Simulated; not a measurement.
The cell is COD entry 2310940, as deposited and not checked against the literature; nothing was relaxed. It is an old determination, and later ones may differ.

ZrH2: DFT, PBE, PAW with the program's default frozen-core files, scalar-relativistic.

```yaml
crystal:
  lattice:
    - [-1.76, 1.76, 2.2245]
    - [1.76, -1.76, 2.2245]
    - [1.76, 1.76, -2.2245]
  atoms:
    - { symbol: Zr, position: [0.0, 0.0, 0.0] }
    - { symbol: H, position: [0.75, 0.25, 0.5] }
    - { symbol: H, position: [0.25, 0.75, 0.5] }
kpoints:
  mp_grid: { grid: [12, 12, 12] }
  band_path:
    path:
      - [0.0, 0.0, 0.0]
      - [0.0, 0.0, 0.5]
      - [0.25, 0.25, 0.25]
      - [0.0, 0.5, 0.0]
      - [0.0, 0.0, 0.0]
      - [0.5, 0.5, -0.5]
      - [0.4064950208, 0.5935049792, -0.4064950208]
      - [-0.4064950208, 0.4064950208, 0.4064950208]
      - [0.0, 0.0, 0.0]
    npoints: 8
scf:
  occupations: { method: fermi_dirac, width: 0.02 }
hamiltonian:
  xc: pbe
  pseudopotentials: { kind: paw }
output:
  forces: true
  stress: true
  eigenvalues: true
  efg: { contact_densities: true }
  populations: true
  bader: true
  dos: { projected: true, de: 0.2, e_range: [-14, 8] }
```

Output:

```
Zr: output.efg is read without spin–orbit coupling, which moves field gradients at and beside such atoms by some per cent and up to a factor of two; PAW files take it under magnetization.noncollinear and magnetization.spin_orbit
Engine: dft
Pseudopotentials: kind: paw
Pseudopotential: Zr, paw, valence charge 12, recommended cutoff 420 eV (normal)
Pseudopotential: H, paw, valence charge 1, recommended cutoff 420 eV (normal)
Functional definition: PBE
  parameter kappa = 0.804
  parameter beta = 0.06672455060314922
  exchange = pbe_x(kappa = kappa, mu = beta*pi^2/3)
  correlation = pbe_c(beta = beta)
Crystal: 3 atoms, lattice volume = 27.562 Å³
Basis set: ecut = 420 eV, 535 PW (Γ), exchange–correlation on 48×48×48 points (8 copies of the dense FFT grid, shifted against one another)
Bands: 11, of which v1, the nominal top of the filled ones, is band 7 counted from 1 (6 counted from 0)
Symmetry: 16 space group operations
Space group: I4/mmm (ITA 139), of the structure as read, at distance tolerance 3.0e-5 Å
k-points: 163 of 1728
Non-local potential: Zr, projectors of the file, l = 0: 3, l = 1: 2, l = 2: 2, l = 3: 2
Non-local potential: H, projectors of the file, l = 0: 2, l = 1: 1
PAW form: soft (Blöchl's): semilocal exchange-correlation on the pseudo side does not see the compensation charge
PAW one-centre angular grid: Zr, 590 points (default); XC on 64 Gauss nodes
PAW one-centre angular grid: H, 110 points (default); XC on 64 Gauss nodes
Initial density: superposition of atomic densities (neutral atoms: chi_scale 0, normalization atom), corrected by the library's trained network
Initial wavefunctions: pseudopotential atomic-orbital guess
Functional: x = pbe(κ = 0.804, μ = 0.2195149727645171), c = pbe(β = 0.06672455060314922)
SCF iter   1: F=—  HF=-4217.302854 eV  |F-HF|=—  |Δ(HF+E_count)|=         —  Δρ=3.02e-3  dr2=1.98e-3  ethr=1.77e-3  ⟨swp⟩=5.4  Hψ=9631  notcnv=0
preconditioner: auto → none  [metal: Δε(μ)=0.011 eV  Ē_g=7.771 eV  σ=0.020 eV  W_gap=0.13  n_scr=8 (ndim 8)  ℏωp=17.3 eV  f_vac=0.000  D(μ)=0.82/eV (n_scr^D=8)  sad-step TF]
SCF iter   2: F=—  HF=-4217.302889 eV  |F-HF|=—  |Δ(HF+E_count)|=   3.49e-5  Δρ=1.87e-3  dr2=8.42e-4  ethr=1.42e-5  ⟨swp⟩=2.0  Hψ=3543  notcnv=0
SCF iter   3: F=—  HF=-4217.303014 eV  |F-HF|=—  |Δ(HF+E_count)|=   1.24e-4  Δρ=3.26e-4  dr2=2.26e-5  ethr=6.02e-6  ⟨swp⟩=2.0  Hψ=2054  notcnv=0
SCF iter   4: F=—  HF=-4217.303013 eV  |F-HF|=—  |Δ(HF+E_count)|=   4.82e-7  Δρ=7.88e-5  dr2=1.52e-6  ethr=1.61e-7  ⟨swp⟩=2.1  Hψ=2859  notcnv=0
iter 5 did not close the SCF: its close was put off for the readings that it lacked (scf_convergence_deferred on its scf_iter line)
SCF iter   5: F=-4217.303014 eV  HF=-4217.303014 eV  |F-HF|=2.02e-7  |Δ(HF+E_count)|=   7.24e-7  Δρ=2.64e-5  dr2=4.27e-8  ethr=1.09e-8  ⟨swp⟩=2.9  Hψ=2868  notcnv=0
SCF iter   6: F=-4217.303014 eV  HF=-4217.303014 eV  |F-HF|=1.10e-9  |Δ(HF+E_count)|=   2.04e-7  Δρ=2.33e-6  dr2=5.50e-10  ethr=3.05e-10  ⟨swp⟩=2.3  Hψ=5774  notcnv=0
SCF 1 converged in 6 iterations: F = -4217.303014 eV  dr2 = 5.50e-10
  greatest PAW one-centre occupation: 0.996 electrons in one spin orbital (limit 2), on the Zr atom at site 0 (counted from 0), in its partial waves of l = 0
NSCF: frozen V_eff on 65 k-points
SCF converged after 6 iterations
Free energy (F): -4217.303014 eV
Harris-Foulkes:  -4217.303014 eV  (|F-HF|=1.10e-9)
Internal energy: -4217.301980 eV  (E = F + TS)
E sigma→0 (E₀):  -4217.302497 eV
Entropy (-TS):   -0.001034 eV (-0.345 meV/atom)
Fermi energy:    12.922660 eV
--- Per-component energies (eV) ---
  E_band       = -107.903450
  E_kinetic    = 362.869932
  E_local      = -663.352019  (includes V_loc(G=0)·N_el)
  E_nonlocal   = 81.882229
  E_hartree    = 204.296414
  E_xc         = -181.372232
  E_vxc        = -216.567097  (∫ρ·V_xc dr)
  E_paw        = -2954.840099  (= ΣΔE_a)
  E_vpaw       = -81.326308  (= ΣTr[D̂ρ^β])
  E_aug_tail   = -0.002593  (compensation charges beyond the density's cutoff)
  E_ewald      = -1066.783612
  E_smearing   = -0.001034  (= −TS)
  E_closure    = 0.000000  (closes the sum)
  Σ components = -4217.303014   (vs F -4217.303014, Δ=0.00e0)
--- Forces (eV/Å), atoms counted from 1 ---
  atom   1  Zr    -0.00000000     0.00000000     0.00000000
  atom   2  H      0.00000000     0.00000000     0.00000000
  atom   3  H      0.00000000    -0.00000000     0.00000000
  max |Σ_I F_I| component: 1.08e-19 eV/Å
--- Stress (GPa, compression-positive) ---
        0.696291       0.000000       0.000000
        0.000000       0.696291       0.000000
        0.000000       0.000000      -0.445865
  P = ⅓ Tr σ = 0.3156 GPa (3.156 kbar)
--- PAW observables at the nuclei: V_zz in 10²¹ V/m², potentials from the cell's mean, atoms counted from 1 ---
  atom   1  Zr V_zz =    -0.729642   η = 0.0000   by run symmetry: allowed
            electrostatic potential = -5926.389517 V   contact ρ = 490510.471769 e/Å³
  atom   2  H  V_zz =    -0.019686   η = 0.0000   by run symmetry: allowed
            electrostatic potential = -47.742149 V   contact ρ = 2.967976 e/Å³
  atom   3  H  V_zz =    -0.019686   η = 0.0000   by run symmetry: allowed
            electrostatic potential = -47.742149 V   contact ρ = 2.967976 e/Å³
--- Band table (eV; the first three rows and the last of 163) ---
  k-point 0: bands = ["-36.3354", "-14.0922", "-14.0922", "-14.0552", "3.2284", "11.6417", "12.4594", "12.4594", "13.1769", "14.5098", "15.6205"]
  k-point 1: bands = ["-36.3289", "-14.1410", "-14.1007", "-14.0718", "3.4470", "10.4061", "12.6432", "13.2831", "13.9318", "14.2892", "15.5180"]
  k-point 2: bands = ["-36.3111", "-14.2714", "-14.1241", "-14.1169", "4.0723", "9.0988", "13.1858", "13.4444", "13.6063", "15.5864", "15.9288"]
  k-point 162: bands = ["-36.2093", "-14.6945", "-14.3882", "-14.3882", "5.7857", "9.1054", "9.6270", "16.7117", "16.8238", "16.8238", "18.9501"]
--- Löwdin populations: 3 sites ---
  site symbol       q [e]
     0     Zr     11.6170
     1      H      1.1613
     2      H      1.1613
  spilling = 0.004310 (of n_electrons = 14.000000)
--- Bader charges: 3 sites ---
  site symbol  charge [e]  shift [e]
     0     Zr      1.4946     0.0010
     1      H     -0.7473     0.0005
     2      H     -0.7473     0.0005
  estimated error of the sums over rays = 2.1e-4 e
```

populations.tsv:

```
# site	symbol	l	j	q
# orbitals = lowdin
# n_electrons = 14.000000
# spilling = 0.004310
0	Zr	0_4S	-	1.950073
0	Zr	0_5S	-	0.437155
0	Zr	1_4P	-	5.992007
0	Zr	2_4D	-	3.237815
1	H	0_1S	-	1.161302
2	H	0_1S	-	1.161302
```

bader_charges.tsv:

```
# site	symbol	x_ang	y_ang	z_ang	partial_charge_e	electrons	volume_ang3	relative_density_drop	shared_charge_e	partial_wave_shift_e
# quadrature_error_electrons = 2.1e-4
0	Zr	0.0000	0.0000	0.0000	1.49463	38.50537	14.71	-	1.49463	0.00100
1	H	0.0000	1.7600	1.1123	-0.74732	1.74732	6.43	-	-0.74732	0.00050
2	H	1.7600	0.0000	1.1123	-0.74732	1.74732	6.43	-	-0.74732	0.00050
```

Run time: the run behind this (3 atoms in its input) needed 19 s (wall time) on one thread (processor not recorded). The program was a development build.
